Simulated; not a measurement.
**BeNi under strain**

Level of theory: DFT PBEsol, scalar-relativistic, plane waves, PAW. (420 eV cutoff, 16×16×16 k-mesh, Gaussian smearing of 0.10 eV, no spin polarisation)

The relaxed crystal:

```yaml
crystal:
  lattice:
    - [2.58322, 0.00000, 0.00000]
    - [0.00000, 2.58322, 0.00000]
    - [0.00000, 0.00000, 2.58322]
  atoms:
    - { symbol: Be, position: [0.00000, 0.00000, 0.00000] }
    - { symbol: Ni, position: [0.50000, 0.50000, 0.50000] }
```

Deformation: all cell vectors scaled alike, the atoms relaxed, all within the symmetry that the strain leaves. Energies are extrapolated to zero smearing. Stress is positive in compression, on the Cartesian axes of the cell above.

```csv
strain (%),ΔE (meV/atom),a (Å),b (Å),c (Å),σxx (GPa),σyy (GPa),σzz (GPa)
-6.0,?,2.428,2.428,2.428,?,?,?
-4.0,?,2.480,2.480,2.480,?,?,?
-2.0,20.3,2.532,2.532,2.532,13.60,13.60,13.60
+0.0,0.0,2.583,2.583,2.583,0.00,0.00,0.00
+2.0,18.1,2.635,2.635,2.635,-10.36,-10.36,-10.36
+4.0,67.8,2.687,2.687,2.687,-18.17,-18.17,-18.17
+6.0,143.4,2.738,2.738,2.738,-23.95,-23.95,-23.95
```

**Question.** Fill in the row at -6.0 %.

**Answer.** ΔE 209.7 meV/atom; σxx 54.11 GPa; σyy 54.11 GPa; σzz 54.11 GPa.

**Question.** Fill in the row at -4.0 %.

**Answer.** ΔE 87.0 meV/atom; σxx 31.29 GPa; σyy 31.29 GPa; σzz 31.29 GPa.

Timing: 7 of the runs behind this (PBEsol single point; inputs of 2 atoms) took 1.1 to 2 s of wall time each (median 1.2 s), on one thread (processor not recorded). The program was a development build.
